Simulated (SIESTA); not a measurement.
Runs of SIESTA 5.4.2 on PtS. It takes space group P4_2/mmc (No. 131, tetragonal). Conventional cell: a = 3.494 Å, b = 3.494 Å, c = 6.116 Å, α = 90.00°, β = 90.00°, γ = 90.00°. Pt (site symmetry mmm) has 4 S at 2.32 Å as nearest neighbours. S (site symmetry -4m2) is surrounded by 4 Pt at 2.32 Å. The cell comes from a database or a generator and needn't be the stable form of this composition.

```csv
task,level,potentials or basis,gap on the mesh (eV),pressure (GPa)
band structure,vdW-DF-cx,"PseudoDojo 0.4 standard (PBE files), DZP (energy shift 0.003 Ry; two zetas on semicore shells)",0.23,(b)
band structure,PBEsol,"PseudoDojo 0.4 standard (PBEsol files), DZP (energy shift 0.003 Ry; two zetas on semicore shells)",0.19,-0.9
band structure,AM05,"PseudoDojo 0.4 standard (PBEsol files), DZP (energy shift 0.003 Ry; two zetas on semicore shells)",0.19,-1.1
band structure,LDA,"PseudoDojo 0.4 standard (LDA files), DZP (energy shift 0.003 Ry; two zetas on semicore shells)",(a),-4.0
band structure,BLYP,"PseudoDojo 0.4 standard (PBE files), DZP (energy shift 0.003 Ry; two zetas on semicore shells)",0.28,12.6
single point,PBE,"PseudoDojo 0.4 standard (PBE files), DZP (energy shift 0.003 Ry; two zetas on semicore shells)",0.24,4.6
```

Alike in all rows: no spin polarisation; cell as given; k mesh 8 × 8 × 5; smearing fermi-dirac 0.05 eV; grid cutoff 800 Ry; energy shift 0.003 Ry.

Estimate the missing entries.

(a) 0.16; (b) 1.0.

Caveats: short orbitals over semicore shells can move pressures by several GPa; spin-orbit coupling is left out, which moves the levels of the heavy elements; the basis of atomic orbitals isn't converged, which shifts pressures, moduli and gaps; the potentials were made for another functional, which shifts forces and pressure (some runs); an odd mesh through Γ misses points on the zone boundary, where band edges often lie (some runs).

A k mesh can miss the band edges, and the runs leave out spin-orbit coupling on Pt.

Wall-clock times with 4 atoms in the input: LDA band structure, 48 s; PBEsol band structure, 50 s; BLYP band structure, 54 s; AM05 band structure, 55 s; PBE single point, 60 s; vdW-DF-cx band structure, 89 s. They ran on one thread of Arm Neoverse V1 or Arm Neoverse V2. Launch command of the longest: `siesta < PtS.fdf > PtS.out 2>&1`. The times give a sense of scale, and aren't a controlled comparison. The hosts were shared, so the times are rough.
